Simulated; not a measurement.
Born–Oppenheimer molecular dynamics of a 24-atom GaNi cell at 13.42 Å³/atom, computed with an electronic-structure code: Langevin thermostat at 1990 K, 47 steps of 3.0 fs, friction 0.03 1/fs. The run is short and the cell small, so it isn't an equilibrium average.

```yaml
crystal:
  lattice:
    - [6.91548, 0.071705, 0.048968]
    - [0.071705, 6.873975, -0.079304]
    - [0.048968, -0.079304, 6.776448]
  atoms:
    - { symbol: Ga, position: [0.7047736467, 0.9780913381, 0.5936275745] }
    - { symbol: Ga, position: [0.0021009977, 0.0839209952, 0.7665129224] }
    - { symbol: Ga, position: [0.2845827574, 0.3105047792, 0.5494730851] }
    - { symbol: Ga, position: [0.4871290778, 0.5973239061, 0.647497817] }
    - { symbol: Ga, position: [0.1539977307, 0.9634002754, 0.4178178531] }
    - { symbol: Ga, position: [0.4745474874, 0.7170357195, 0.0976367164] }
    - { symbol: Ga, position: [0.8529189541, 0.7907121125, 0.2469330505] }
    - { symbol: Ga, position: [0.7938233251, 0.7157610939, 0.8605837445] }
    - { symbol: Ga, position: [0.6971700164, 0.4001403097, 0.070045966] }
    - { symbol: Ga, position: [0.2513583274, 0.0337186864, 0.1004605341] }
    - { symbol: Ga, position: [0.8674113713, 0.2759399555, 0.4238932585] }
    - { symbol: Ga, position: [0.0240072812, 0.2983538243, 0.090854826] }
    - { symbol: Ni, position: [0.0296800773, 0.4556711583, 0.7636259408] }
    - { symbol: Ni, position: [0.3720680669, 0.0477308217, 0.7225743482] }
    - { symbol: Ni, position: [0.3354741425, 0.3891213847, 0.9419115222] }
    - { symbol: Ni, position: [0.1661820841, 0.6408418172, 0.5328038628] }
    - { symbol: Ni, position: [0.7018491041, 0.0343202333, 0.9991842324] }
    - { symbol: Ni, position: [0.1546230226, 0.7663385391, 0.8584741743] }
    - { symbol: Ni, position: [0.5500295791, 0.179445994, 0.3201670007] }
    - { symbol: Ni, position: [0.5110600061, 0.5048316049, 0.3335381763] }
    - { symbol: Ni, position: [0.4338103469, 0.821965104, 0.4622660101] }
    - { symbol: Ni, position: [0.8075535761, 0.6028413272, 0.5112275108] }
    - { symbol: Ni, position: [0.6957662042, 0.3261721158, 0.7232010393] }
    - { symbol: Ni, position: [0.0982611131, 0.6129610745, 0.1355544088] }
  symmetry: { detect: false }
basis:
  ecutwfc: 420
  xc_grid: 1
kpoints:
  mp_grid: { grid: [1, 1, 1], shift: [0.25, 0.25, 0.25] }
hamiltonian:
  xc: pbe
scf:
  occupations: { method: fermi_dirac, width: 0.1715 }
  lower_state_search: "off"
  convergence: { dr2_threshold: 1.0e-05 }
output:
  forces: true
  stress: true
md:
  timestep: 3.0
  n_steps: 47
  ensemble: nvt_langevin
  friction: 0.03
  temperature: 1990.0
  initial_velocities: maxwell_boltzmann
  seed: 51912
```

```bash
dft run input.yaml --threads 2 --pin off --max-ram 5120MiB --backend cpu --events-out ev --progress --plain --runs-dir out
```

All numbers below come from an electronic-structure code, DFT PBE, scalar-relativistic, plane waves, PAW.

5 frames, positions in Å (not wrapped into the cell) and forces in eV/Å:

```xyz
24
Lattice="6.915 0.072 0.049 0.072 6.874 -0.079 0.049 -0.079 6.776" Properties=species:S:1:pos:R:3:forces:R:3 pbc="T T T" time_fs=0.0 temperature_K=1907 free_energy_over_first_frame_eV=0.000
Ga    4.973    6.727    3.980   -0.930   -0.120   -0.090
Ga    0.058    0.516    5.188    0.660    0.020    0.620
Ga    2.017    2.111    3.713    0.100    0.320   -0.320
Ga    3.443    4.090    4.364    0.110   -1.660    4.500
Ga    1.155    6.600    2.762   -1.400    0.320    1.360
Ga    3.338    4.955    0.628   -1.160    1.570   -1.230
Ga    5.967    5.477    1.652   -1.690    1.590   -0.180
Ga    5.583    4.909    5.814    0.910   -0.090   -0.210
Ga    4.853    2.795    0.477   -1.180   -0.630   -0.390
Ga    1.746    0.242    0.690    2.070   -0.320   -2.090
Ga    6.039    1.925    2.893    0.450    0.090   -0.300
Ga    0.192    2.045    0.593    0.600   -0.430    0.060
Ni    0.275    3.074    5.140   -0.860   -0.930    0.850
Ni    2.612    0.297    4.911   -0.080   -0.130    1.250
Ni    2.394    2.624    6.368    0.750   -0.090   -0.170
Ni    1.221    4.375    3.568   -0.620   -0.490   -1.610
Ni    4.905    0.207    6.803   -0.370   -0.070   -0.240
Ni    1.166    5.211    5.764    1.360    1.230   -0.700
Ni    3.832    1.248    2.182   -0.430   -1.820    0.150
Ni    3.587    3.480    2.245   -0.810   -0.780   -0.450
Ni    3.082    5.645    3.089    2.030    2.610   -2.970
Ni    5.653    4.161    3.456    0.180    0.570    0.710
Ni    4.870    2.235    4.909   -0.920   -0.680    0.380
Ni    0.730    4.210    0.875    1.230   -0.080    1.090
24
Lattice="6.915 0.072 0.049 0.072 6.874 -0.079 0.049 -0.079 6.776" Properties=species:S:1:pos:R:3:forces:R:3 pbc="T T T" time_fs=36.0 temperature_K=1695 free_energy_over_first_frame_eV=-0.798
Ga    5.186    6.559    4.127   -3.200    0.060   -0.870
Ga    0.050    0.472    5.150    1.610    0.610    1.290
Ga    1.929    2.144    3.792    0.360   -0.840   -0.790
Ga    3.312    3.987    4.532    0.260    1.060    1.180
Ga    0.945    6.546    2.736    1.740    1.330   -0.560
Ga    3.351    5.150    0.572   -1.070   -1.010   -0.640
Ga    5.874    5.783    1.603   -1.250    0.710   -1.080
Ga    5.703    4.823    5.827    0.540   -0.110    0.290
Ga    4.862    2.809    0.556   -1.020   -0.480   -0.080
Ga    1.994    0.332    0.411    0.940   -0.340    0.380
Ga    5.890    1.918    2.932    1.030    0.290   -1.410
Ga    0.202    1.857    0.602    0.000    0.730    0.560
Ni    0.160    3.016    5.144    1.710   -0.080    0.650
Ni    2.472    0.042    4.821    0.690    0.760   -0.370
Ni    2.376    2.483    6.358    0.610    0.610   -0.070
Ni    1.115    4.504    3.505    1.370   -1.420   -0.050
Ni    4.560    0.014    6.732    0.590    0.940   -0.780
Ni    1.325    5.218    5.832    0.210   -0.470   -0.160
Ni    3.880    1.036    2.154   -0.870   -0.120    0.300
Ni    3.414    3.556    2.225   -0.570   -2.260   -0.270
Ni    3.322    5.669    2.895    0.260    1.260    0.030
Ni    5.793    4.283    3.283   -1.240   -0.530    0.800
Ni    5.030    2.323    4.909   -2.760   -0.740    1.270
Ni    0.685    4.155    0.988    0.070    0.040    0.370
24
Lattice="6.915 0.072 0.049 0.072 6.874 -0.079 0.049 -0.079 6.776" Properties=species:S:1:pos:R:3:forces:R:3 pbc="T T T" time_fs=72.0 temperature_K=2285 free_energy_over_first_frame_eV=0.473
Ga    5.016    6.505    4.190    1.010    2.250    0.650
Ga    0.306    0.285    5.277   -1.500    0.460    0.430
Ga    1.794    2.200    3.786    1.790   -1.100   -1.660
Ga    3.412    3.888    4.649    0.290    0.790   -0.280
Ga    0.856    6.444    2.858    1.210    3.340   -2.080
Ga    3.240    4.992    0.598   -0.340   -0.090   -0.370
Ga    5.804    5.967    1.294   -0.180    0.110    0.470
Ga    5.935    4.837    5.655    0.670   -0.970    0.410
Ga    4.874    2.886    0.652    0.020   -0.720   -1.400
Ga    2.165    0.250    0.263   -0.680   -1.130    2.020
Ga    6.135    1.974    2.733   -0.920   -0.290    1.770
Ga    0.243    1.810    0.597    0.650   -0.380   -0.750
Ni    0.262    2.803    5.206   -0.470    0.510    1.240
Ni    2.498    0.087    4.774    1.320    1.060   -1.170
Ni    2.517    2.259    6.474    0.610    2.200   -0.560
Ni    0.991    4.509    3.447    1.230   -3.700    1.230
Ni    4.449    0.059    6.616    1.010    0.580   -0.750
Ni    1.589    5.023    5.709   -0.660   -0.560    0.910
Ni    3.752    0.858    2.203    0.140    2.030   -0.460
Ni    3.340    3.438    2.159   -1.290   -1.180    1.750
Ni    3.509    5.760    2.975   -2.760   -3.300   -1.700
Ni    5.607    4.310    2.901   -0.390   -0.260    1.080
Ni    5.025    2.159    4.850   -1.090   -0.630    0.280
Ni    0.603    3.980    1.180    0.330    0.980   -1.060
24
Lattice="6.915 0.072 0.049 0.072 6.874 -0.079 0.049 -0.079 6.776" Properties=species:S:1:pos:R:3:forces:R:3 pbc="T T T" time_fs=105.0 temperature_K=1572 free_energy_over_first_frame_eV=0.819
Ga    4.969    6.635    4.096    0.510   -1.190   -1.930
Ga    0.229    0.264    5.392   -0.190   -0.970   -0.490
Ga    1.658    2.077    3.866    3.790   -1.590   -1.300
Ga    3.650    3.920    4.620    0.190    0.420   -1.190
Ga    0.855    6.601    2.820    1.890   -1.390   -0.480
Ga    3.274    4.670    0.449    1.390    2.650   -1.210
Ga    5.979    5.891    1.131   -2.000    1.110    0.870
Ga    6.225    4.772    5.673   -0.560    0.190   -0.810
Ga    4.862    2.715    0.657   -0.310   -0.540   -0.290
Ga    2.105    0.162    0.353    1.290   -0.460    0.750
Ga    6.287    1.896    2.832   -1.220    0.360   -0.100
Ga    0.319    1.956    0.406    0.700   -0.600    5.010
Ni    0.206    2.661    5.333   -1.460    2.160   -2.550
Ni    2.718   -0.027    4.700   -1.540    0.840   -0.050
Ni    2.509    2.466    6.201    1.070   -0.700    0.340
Ni    0.920    4.075    3.323    1.410    1.210    1.030
Ni    4.586    0.187    6.399    0.080   -0.780    1.900
Ni    1.749    4.810    5.760   -1.470    0.830   -1.790
Ni    3.852    1.122    2.113   -0.260   -0.910    0.620
Ni    2.971    3.463    2.102   -0.830   -4.300    1.990
Ni    3.456    5.436    2.734   -0.070    2.520    0.340
Ni    5.717    4.224    2.890   -2.250    0.310    0.420
Ni    4.950    1.920    4.875   -0.670    1.320   -0.290
Ni    0.728    4.312    1.078    0.500   -0.490   -0.800
24
Lattice="6.915 0.072 0.049 0.072 6.874 -0.079 0.049 -0.079 6.776" Properties=species:S:1:pos:R:3:forces:R:3 pbc="T T T" time_fs=141.0 temperature_K=1673 free_energy_over_first_frame_eV=-0.199
Ga    4.923    6.652    3.856   -0.130   -0.290   -0.610
Ga    0.179    0.291    5.475   -0.380   -0.250   -0.050
Ga    1.808    1.950    3.856    2.400   -0.540   -0.100
Ga    3.890    4.245    4.478   -1.020   -0.930    1.240
Ga    0.902    6.590    2.877    1.580   -2.410   -0.330
Ga    3.267    4.689    0.316    0.830   -0.030    1.040
Ga    5.972    5.859    1.095   -1.790    0.750    2.000
Ga    6.387    4.695    5.760   -3.770    1.410   -0.550
Ga    4.853    2.561    0.661    0.750    0.860   -1.730
Ga    2.133    0.042    0.415    0.940    0.170    0.700
Ga    6.397    1.755    2.780   -2.140    1.230    0.930
Ga    0.556    1.993    0.651    0.890    1.220   -0.690
Ni    0.071    2.698    5.062    0.900   -1.380    0.590
Ni    2.627   -0.045    4.834   -0.200    0.250   -0.200
Ni    2.693    2.486    6.024    0.130   -0.310    0.610
Ni    0.990    3.980    3.224    0.380    0.810    0.930
Ni    4.695    0.035    6.399   -0.320   -0.350    0.000
Ni    1.554    4.742    5.618    2.860    0.580   -1.500
Ni    3.916    1.260    2.086    0.010   -4.580    1.230
Ni    3.069    3.161    2.344   -0.500    2.020   -0.830
Ni    3.150    5.412    2.705   -0.550    1.910   -1.160
Ni    5.600    4.130    2.971   -0.240    0.160   -0.380
Ni    4.926    1.969    4.915   -1.570   -0.060   -0.450
Ni    0.785    4.401    1.063    0.950   -0.220   -0.710
```

Over the second half the temperature averages 1971 K and the pressure (kinetic part included, positive in compression) 11.6 GPa. Mean square displacements at the end: Ga 0.19 Å², Ni 0.15 Å² (from the start of this run, the atoms' common shift taken off).

One k point is coarse for so small a cell, so forces and above all the pressure are rough.

It took 3.9 min on 2 threads of Arm Neoverse V2, with other jobs on the host, peak memory 0.71 GiB.